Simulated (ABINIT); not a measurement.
Runs of ABINIT 10.8.3 (patched build) on TiPd. The structure is cubic, space group Pm-3m (No. 221). Conventional cell: a = 3.180 Å, b = 3.180 Å, c = 3.180 Å, α = 90.00°, β = 90.00°, γ = 90.00°. Pd (site symmetry m-3m) is surrounded by 8 Ti at 2.75 Å. Ti (site symmetry m-3m) is surrounded by 8 Pd at 2.75 Å. 

```tsv
task	level	potentials or basis	k mesh	cutoff (eV)	fine-grid cutoff	mesh quality	gap on the mesh (eV)	pressure (GPa)	V0 of scaled cells (Å³/atom)	B0 (GPa)
single point	r2SCAN	JTH PAW PBE v2.0	6 × 6 × 6	707	1306.15 eV	not flagged	none	-1.0	-	-
equation of state	revPBE+D3	JTH PAW PBE v2.0	8 × 8 × 8	599	1197.3 eV	not flagged	-	-	15.58	132
equation of state	WC	JTH PAW PBE v2.0	8 × 8 × 8	599	1197.3 eV	not flagged	-	-	(a)	(c)
band structure	BLYP	JTH PAW PBE v2.0	8 × 8 × 8	599	1197.3 eV	not flagged	none	6.1	-	-
band structure	HCTH407	JTH PAW PBE v2.0	8 × 8 × 8	599	1197.3 eV	not flagged	none	-0.8	-	-
single point	PBEsol	JTH PAW PBE v2.0	3 × 3 × 3	599	1197.3 eV	coarse	none	(b)	-	-
```

Alike in all rows: no spin polarisation; cell as given; smearing fermi-dirac 0.05 eV.

**Question.** Estimate the missing entries.

**Answer.** (a) 15.47; (b) -8.0; (c) 166.

Caveats: some runs use coarse meshes; the PAW data sets were made with another functional, which shifts forces and pressure a little; pressures at fixed basis lie under the slope of the energies (some runs).

A k mesh can miss the band edges, and the runs leave out spin-orbit coupling on Pd.

A gap of «none» marks a metal or a gap under the smearing width.

Runs at the PBE level aren't shown here.

Wall time of the runs with 2 atoms in the input: PBEsol single point, 21 s; BLYP band structure, 84 s; HCTH407 band structure, 1.7 min; r2SCAN single point, 2.4 min; revPBE+D3 equation of state, 5.6 min; WC equation of state, 6.7 min. They ran on one thread of Arm Neoverse V1. Launch command: `abinit run.abi > log 2>&1`. Each time covers all that its run computed. The hosts were shared with other jobs.
